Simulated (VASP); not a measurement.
# MgSe (F-43m) in VASP: notebook

The runs below take MgSe through single point, with PBE.

Program: VASP 6.6.1. These are calculated values, not measurements. Logs are shortened: lines on timing, memory, paths and dates and some standing lists are left out, and cuts for length are marked.

### Step 1. Starting point

The structure is cubic, space group F-43m (No. 216). The conventional cell has a = 5.938 Å, b = 5.938 Å, c = 5.938 Å, α = 90.00°, β = 90.00°, γ = 90.00°. Around Se (site symmetry -43m) lie 4 Mg at 2.57 Å. Around Mg (site symmetry -43m) lie 4 Se at 2.57 Å.

The cell comes from a database or a generator and needn't be the stable form of this composition.

### Step 2. Single point, PBE

INCAR reads:

```
SYSTEM = MgSe
  PREC = Accurate
  ENCUT = 280
  EDIFF = 1E-6
  ISMEAR = 0
  SIGMA = 0.05
  LREAL = .False.
  LASPH = .True.
  NELM = 100
  ALGO = Normal
  ISIF = 2
  LWAVE = .False.
  LCHARG = .False.
  GGA = PE
  ADDGRID = .False.
```

KPOINTS reads:

```
Automatic mesh
0
Gamma
  6 6 6
  0 0 0
```

POSCAR reads:

```
MgSe
1.0
    0.0000000000      2.9689276942      2.9689276942
    2.9689276942      0.0000000000      2.9689276942
    2.9689276942      2.9689276942      0.0000000000
Se Mg
1 1
Direct
    0.7500000000      0.7500000000      0.7500000000
    0.0000000000      0.0000000000      0.0000000000
```

Potentials or basis: VASP PAW PBE potentials, release 64 (Se, Mg).

Launch:

```
> cat potpaw_PBE.64/Se/POTCAR potpaw_PBE.64/Mg/POTCAR > POTCAR
> mpirun -np 1 vasp_std > vasp.out
```

OUTCAR:

```text
SYSTEM = MgSe
   PREC = Accurate
   ENCUT = 280
   EDIFF = 1E-6
   ISMEAR = 0
   LREAL = .False.
   LASPH = .True.
   NELM = 100
   ISIF = 2
   GGA = PE

 Found     16 irreducible k-points:

 Following reciprocal coordinates:
            Coordinates               Weight
  0.000000  0.000000  0.000000      1.000000
  0.166667  0.000000  0.000000      8.000000
  0.333333  0.000000  0.000000      8.000000
  0.500000  0.000000  0.000000      4.000000
  0.166667  0.166667  0.000000      6.000000
  0.333333  0.166667  0.000000     24.000000
   k-points           NKPTS =     16   k-points in BZ     NKDIM =     16   number of bands    NBANDS=      8
   number of dos      NEDOS =    301   number of ions     NIONS =      2
   total plane-waves  NPLWV =  13824
   dimension x,y,z NGX =    24 NGY =   24 NGZ =   24
   dimension x,y,z NGXF=    48 NGYF=   48 NGZF=   48
   ions per type =               1   1
   NGX,Y,Z   is equivalent  to a cutoff of   9.50,  9.50,  9.50 a.u.
   NGXF,Y,Z  is equivalent  to a cutoff of  19.01, 19.01, 19.01 a.u.
 SYSTEM =  MgSe
   PREC   = accura    normal or accurate (medium, high low for compatibility)
   ISTART =      0    job   : 0-new  1-cont  2-samecut
   ICHARG =      2    charge: 1-file 2-atom 10-const
   ISPIN  =      1    spin polarized calculation?
   LNONCOLLINEAR =      F non collinear calculations
   LSORBIT =      F    spin-orbit coupling
   LASPH  =      T    aspherical Exc in radial PAW
   ENCUT  =  280.0 eV  20.58 Ry    4.54 a.u.   5.73  5.73  5.73*2*pi/ulx,y,z
   NELM   =    100;   NELMIN=  2; NELMDL= -5     # of ELM steps
   EDIFF  = 0.1E-05   stopping-criterion for ELM
   LREAL  =      F    real-space projection
   EDIFFG = 0.1E-04   stopping-criterion for IOM
   NSW    =      0    number of steps for IOM
   IBRION =     -1    ionic relax: 0-MD 1-quasi-New 2-CG
   NFREE  =      0    steps in history (QN), initial steepest desc. (CG)
   ISIF   =      2    stress and relaxation
   ISYM   =      2    0-nonsym 1-usesym 2-fastsym
   POTIM  = 0.5000    time-step for ionic-motion
   TEBEG  =    0.0;   TEEND  =   0.0 temperature during run
   PSTRESS=    0.0 pullay stress
   NELECT =       8.0000    total number of electrons
   NUPDOWN=      -1.0000    fix difference up-down
   EMIN   =  10.00;   EMAX   =-10.00  energy-range for DOS
   EFERMI =   0.00;   METHOD = LEGACY
   ISMEAR =     0;   SIGMA  =   0.05  broadening in eV -4-tet -1-fermi 0-gaus
   EFERMI_NEDOS =   21; number of points for ismear=-14 and -15
   IALGO  =     38    algorithm
   IMIX   =      4    mixing-type and parameters
     AMIX     =   0.40;   BMIX     =  1.00
     AMIX_MAG =   1.60;   BMIX_MAG =  1.00
  volume/ion in A,a.u.               =      26.17       176.60
  Fermi-wavevector in a.u.,A,eV,Ry     =   0.875310  1.654096 10.424342  0.766168
  Thomas-Fermi vector in A             =   1.994963
   LORBIT       =      0    0 simple, 1 ext, 2 COOP (PROOUT), +10 PAW based schemes
   GGA     = PE    functional components
   LHFCALC =     F    Hartree Fock is set to
   AEXX    =    0.0000 exact exchange contribution
   IVDW    =     0    specifies the selected vdW correction
   LEPSILON=     F    determine dielectric tensor
   LRPA    =     F    only Hartree local field effects (RPA)
 non-spin polarized calculation
 Gauss-broadening in eV      SIGMA  =   0.05
  energy-cutoff  :      280.00
  volume of cell :       52.34
 maximum number of plane-waves:       568
   NGX = 11   NGY = 11   NGZ = 11

 number of electron       7.9999997 magnetization

 Free energy of the ion-electron system (eV)
  ---------------------------------------------------
  ext. energy  EPLUGINS =         0.00000000
  ---------------------------------------------------
  free energy    TOTEN  =        -7.51176978 eV

  energy without entropy =       -7.51176978  energy(sigma->0) =       -7.51176978

 E-fermi :   0.9673     XC(G=0):  -8.1993

 val. band max:        0.6972999299   @ k =   0.0000   0.0000   0.0000
 cond. band min:       3.3564086180   @ k =   0.0000   0.0000   0.0000
 fundamental gap:      2.6591086881
 Fermi energy:         0.9673001824

 k-point     1 :       0.0000    0.0000    0.0000
  band No.  band energies     occupation
      1     -10.9181      2.00000
      2       0.6973      2.00000
      3       0.6973      2.00000
      4       0.6973      2.00000
      5       3.3564      0.00000
      6       7.8229      0.00000
      7       7.8229      0.00000
      8       7.8229      0.00000

 k-point     2 :       0.1667    0.0000    0.0000
  band No.  band energies     occupation
      1     -10.7911      2.00000
      2      -0.4855      2.00000
      3       0.5955      2.00000
      4       0.5955      2.00000
      5       4.4377      0.00000
      6       7.6362      0.00000
      7       8.0788      0.00000
      8       8.0788      0.00000

 k-point     3 :       0.3333    0.0000    0.0000
  band No.  band energies     occupation
      1     -10.5113      2.00000
      2      -1.9376      2.00000
      3       0.4127      2.00000
      4       0.4127      2.00000
      5       4.9961      0.00000
      6       7.8902      0.00000
      7       7.8902      0.00000
      8       8.4105      0.00000

 k-point     4 :       0.5000    0.0000    0.0000
  band No.  band energies     occupation
      1     -10.3553      2.00000
      2      -2.5215      2.00000
      3       0.3298      2.00000
      4       0.3298      2.00000
      5       4.9355      0.00000
      6       7.6361      0.00000
      7       7.6361      0.00000
      8       8.8964      0.00000

 k-point     5 :       0.1667    0.1667    0.0000
  band No.  band energies     occupation
      1     -10.7490      2.00000
      2      -0.4753      2.00000
      3       0.3657      2.00000
      4       0.3657      2.00000
      5       4.8533      0.00000
      6       6.9117      0.00000
      7       8.5913      0.00000
      8       8.5913      0.00000

 k-point     6 :       0.3333    0.1667    0.0000
  band No.  band energies     occupation
      1     -10.5184      2.00000
      2      -1.5460      2.00000
      3       0.0644      2.00000
      4       0.1362      2.00000
      5       5.5417      0.00000
      6       6.8888      0.00000
      7       7.8338      0.00000
      8       8.8686      0.00000

 [... further k-points ...]

------------------------ aborting loop because EDIFF is reached ----------------------------------------

  FORCE on cell =-STRESS in cart. coord.  units (eV):
  Direction    XX          YY          ZZ          XY          YZ          ZX
  --------------------------------------------------------------------------------------
  -------------------------------------------------------------------------------------
  Total        0.4305398      0.4305398      0.4305398      0.0000000      0.0000000     -0.0000000
  in kB       13.1793830     13.1793830     13.1793830      0.0000000      0.0000000     -0.0000000
  external PRESSURE =      13.1793830 kB  Pullay stress =       0.0000000 kB

 VOLUME and BASIS-vectors are now :
 -----------------------------------------------------------------------------
  energy-cutoff  :      280.00
  volume of cell :       52.34
      direct lattice vectors                 reciprocal lattice vectors
     0.000000000  2.968927694  2.968927694    -0.168410972  0.168410972  0.168410972
     2.968927694  0.000000000  2.968927694     0.168410972 -0.168410972  0.168410972
     2.968927694  2.968927694  0.000000000     0.168410972  0.168410972 -0.168410972

 POSITION                                       TOTAL-FORCE (eV/Angst)
 -----------------------------------------------------------------------------------
      4.45339      4.45339      4.45339        -0.000000     -0.000000      0.000000
      0.00000      0.00000      0.00000         0.000000      0.000000     -0.000000
 -----------------------------------------------------------------------------------
    total drift:                                0.000003      0.000003      0.000003

  FREE ENERGIE OF THE ION-ELECTRON SYSTEM (eV)
  ---------------------------------------------------
  free  energy   TOTEN  =        -7.5117697849 eV

  energy  without entropy=       -7.5117697849  energy(sigma->0) =       -7.51176978
```

Wall time 2.5 s (1 thread of Intel Xeon 6975P-C (Granite Rapids), shared host); peak memory 0.13 GiB.

These settings aren't checked as converged: the numbers below hold their error.

Results:

- Free energy: -7.5118 eV
- Pressure: 1.3 GPa
- Band gap on the k mesh: 2.66 eV, direct

### Step 3. Single point, PBE

INCAR is that of step 2.

KPOINTS is that of step 2.

POSCAR reads:

```
MgSe
1.0
    0.0000000000      2.9689276942      2.9689276942
    2.9689276942      0.0000000000      2.9689276942
    2.9689276942      2.9689276942      0.0000000000
Se Mg
1 1
Direct
    0.7640400000      0.7256430000      0.7581020000
    0.0099630000     -0.0140250000     -0.0074410000
```

Potentials or basis: VASP PAW PBE potentials, release 64 (Se, Mg).

Launch:

```
> cat potpaw_PBE.64/Se/POTCAR potpaw_PBE.64/Mg/POTCAR > POTCAR
> mpirun -np 1 vasp_std > vasp.out
```

Run time: 6.2 s. Hardware: 1 thread of Intel Xeon 6975P-C (Granite Rapids), shared host; peak memory 0.14 GiB.

These settings aren't checked as converged: the numbers below hold their error.

What came out:

* Free energy: -7.5019 eV
* Pressure: 1.4 GPa
* Largest force: 0.310 eV/Å
* Band gap on the k mesh: 2.57 eV, direct

### Step 4. Single point, PBE

Changes to INCAR since step 3:

```diff
@@ -2,3 +2,3 @@
   PREC = Accurate
-  ENCUT = 280
+  ENCUT = 220
   EDIFF = 1E-6
```

KPOINTS reads:

```
Automatic mesh
0
Gamma
  7 7 7
  0 0 0
```

POSCAR reads:

```
MgSe
1.0
    0.0000000000      2.9689276942      2.9689276942
    2.9689276942      0.0000000000      2.9689276942
    2.9689276942      2.9689276942      0.0000000000
Se Mg
1 1
Direct
    0.7500000000      0.7500000000      0.7500000000
    0.0000000000      0.0000000000      0.0000000000
```

Launch:

```
> cat potpaw_PBE.64/Se/POTCAR potpaw_PBE.64/Mg/POTCAR > POTCAR
> mpirun -np 1 vasp_std > vasp.out
```

Wall time 2.4 s (1 thread of Intel Xeon 6975P-C (Granite Rapids), shared host); peak memory 0.11 GiB.

These settings aren't checked as converged: the numbers below hold their error.

What came out:

| Item | Value |
| --- | --- |
| Free energy | -7.5078 eV |
| Band gap on the k mesh | 2.66 eV, direct |

Caveat: the cutoff is under 1.25 times the usual one of these potentials, so pressure, stress and relaxed cells hold a basis-set (Pulay) error.

### Step 5. For comparison

An earlier run on the cell as given: functional PBE; potentials or basis VASP PAW PBE potentials, release 64 (Se, Mg); cutoff 520 eV; k mesh 8 × 8 × 8; occupations fermi-dirac, width 0.05 eV; no spin polarisation.

* Pressure: 1.3 GPa
* Band gap on the k mesh: 2.66 eV, direct
